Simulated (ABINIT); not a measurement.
The system is TiSe2.

```
Se Ti
1.0
     3.53600    0.00000    0.00000
    -1.76800    3.06227    0.00000
     0.00000    0.00000    6.00400
Se Ti
2 1
Direct
  0.66667 0.33333 0.74480
  0.33333 0.66667 0.25520
  0.00000 0.00000 0.00000
```

Base run:

```yaml
Program: ABINIT 10.8.3 (patched build)
Functional: LDA
Potentials_or_basis: PseudoDojo NC SR LDA v0.4.1 standard
Cutoff: 1061 eV
k_mesh: 7 × 7 × 4
Occupations: fermi-dirac, width 0.05 eV
Spin: no spin polarisation
```

Its results: band gap on the k mesh none (metal or under the smearing width); pressure -5.3 GPa; largest force 0.272 eV/Å.

Question: The run is repeated on the same cell with these changes: potentials or basis from PseudoDojo NC SR LDA v0.4.1 standard to JTH PAW LDA v2.0; cutoff from 1061 eV to 408 eV; k mesh from 7 × 7 × 4 to 12 × 12 × 6; valence electrons from 44 to 24. What comes out?

Answer: Band gap on the k mesh none (metal or under the smearing width); pressure -4.6 GPa; largest force 0.263 eV/Å.

Of two timed runs behind this (LDA single point; inputs of 3 atoms), the shorter took 67 s of wall time and the longer 2 min, on one thread of Arm Neoverse V1 or Intel Xeon 6975P-C (Granite Rapids). Launch command: `abinit run.abi > log 2>&1`. The hosts were shared with other jobs, which can slow a run.
